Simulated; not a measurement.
All numbers below come from an electronic-structure code, DFT PBE, scalar-relativistic, plane waves, PAW. Settings: cutoff 420 eV, Γ-centred meshes spaced at most about 0.3 Å⁻¹, and about 0.25 Å⁻¹ or finer for metals (2π included), Gaussian smearing. No spin polarisation.

All energies are static (0 K, no zero-point motion).

**Question.** Order these relaxed structures of W2C by energy, lowest first, with the energy over the lowest of them.
1.

```cif
data_structure
_symmetry_space_group_name_H-M 'P-31m'
_symmetry_Int_Tables_number 162
_cell_length_a 5.2427
_cell_length_b 5.2427
_cell_length_c 4.7764
_cell_angle_alpha 90.000
_cell_angle_beta 90.000
_cell_angle_gamma 120.000
_cell_volume 113.69
loop_
_atom_site_label
_atom_site_type_symbol
_atom_site_symmetry_multiplicity
_atom_site_Wyckoff_symbol
_atom_site_fract_x
_atom_site_fract_y
_atom_site_fract_z
_atom_site_occupancy
W1 W 6 k 0.66802 0.66802 0.24778 1
C1 C 1 a 0.00000 0.00000 0.00000 1
C2 C 2 d 0.66667 0.33333 0.50000 1
```

2.

```cif
data_structure
_symmetry_space_group_name_H-M 'Pbcn'
_symmetry_Int_Tables_number 60
_cell_length_a 4.7466
_cell_length_b 6.0957
_cell_length_c 5.2275
_cell_angle_alpha 90.000
_cell_angle_beta 90.000
_cell_angle_gamma 90.000
_cell_volume 151.25
loop_
_atom_site_label
_atom_site_type_symbol
_atom_site_symmetry_multiplicity
_atom_site_Wyckoff_symbol
_atom_site_fract_x
_atom_site_fract_y
_atom_site_fract_z
_atom_site_occupancy
W1 W 8 d 0.24453 0.12336 0.08104 1
C1 C 4 c 0.50000 0.12174 0.75000 1
```

3.

```cif
data_structure
_symmetry_space_group_name_H-M 'I4/mmm'
_symmetry_Int_Tables_number 139
_cell_length_a 2.7475
_cell_length_b 2.7475
_cell_length_c 9.7804
_cell_angle_alpha 90.000
_cell_angle_beta 90.000
_cell_angle_gamma 90.000
_cell_volume 73.83
loop_
_atom_site_label
_atom_site_type_symbol
_atom_site_symmetry_multiplicity
_atom_site_Wyckoff_symbol
_atom_site_fract_x
_atom_site_fract_y
_atom_site_fract_z
_atom_site_occupancy
W1 W 4 e 0.50000 0.50000 0.13381 1
C1 C 2 a 0.00000 0.00000 0.00000 1
```

**Answer.** 2 (0 meV/atom), 1 (16 meV/atom), 3 (600 meV/atom). Forms: cell 2 Pbcn; cell 1 P-31m; cell 3 I4/mmm. Counting C atoms around W (those within 1.25 times the shortest such distance or 1.15 times the sum of covalent radii): cell 2 has W 3; cell 1 has W 3; cell 3 has W 4. Origin: cell 1 and cell 2, each reached from a Materials Project cell; cell 3, invented.

For metals, differences of a few meV/atom aren't resolved. These runs have no spin–orbit coupling, which can matter for W. Cells relaxed within their symmetry can be saddle points. Some candidate types were left out of the draw beforehand, so a known form may be missing.
